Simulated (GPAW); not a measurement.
Crystal: NaCl.

```
Cl Na
1.0
     3.50219    0.00000    0.00000
     0.00000    3.50219    0.00000
     0.00000    0.00000    3.50219
Cl Na
1 1
Direct
  0.50000 0.50000 0.50000
  0.00000 0.00000 0.00000
```

Measurements of this composition are mostly on another form, of space group No. 225.

```yaml
Program: GPAW 26.7.0
Task: relaxation of cell and atoms
Functional: PBE
Dispersion: D3(BJ)
Potentials_or_basis: GPAW PAW data sets (gpaw-data 1.2.1)
Cutoff: 800 eV
Basis: pw
k_mesh: 8 × 8 × 8
Occupations: fermi-dirac, width 0.05 eV
Spin: no spin polarisation
```

At the start: pressure -1.5 GPa; volume 21.48 Å³/atom.

Q: How do energy, volume and symmetry change on relaxing?

A: Over 4 steps the energy falls by 6.1 meV/atom and the volume is 20.26 Å³/atom (-5.7 %); space group Pm-3m (No. 221, to 0.05 Å).

The path:
```
step  energy change (eV)  largest force (eV/Å)  pressure (GPa)  volume (Å³)
   1              0.0000                0.0000           -1.54        42.96
   2             -0.0017                0.0000           -1.44        42.77
   3             -0.0120                0.0000            0.13        40.33
   4             -0.0121                0.0000           -0.01        40.52
```

Final structure:
```cif
data_structure
_symmetry_space_group_name_H-M 'P 1'
_symmetry_Int_Tables_number 1
_cell_length_a 3.4347
_cell_length_b 3.4347
_cell_length_c 3.4347
_cell_angle_alpha 90.000
_cell_angle_beta 90.000
_cell_angle_gamma 90.000
_cell_volume 40.52
loop_
_atom_site_label
_atom_site_type_symbol
_atom_site_fract_x
_atom_site_fract_y
_atom_site_fract_z
_atom_site_occupancy
Cl1 Cl 0.50000 0.50000 0.50000 1
Na1 Na 0.00000 0.00000 0.00000 1
```

Caveat: the real-space grid changes only in steps as the cell moves.

The PBE+D3(BJ) cell relaxation behind this (2 atoms in its input) needed 64 s of wall time on one thread of Arm Neoverse V1. The host was shared, so the time is rough.
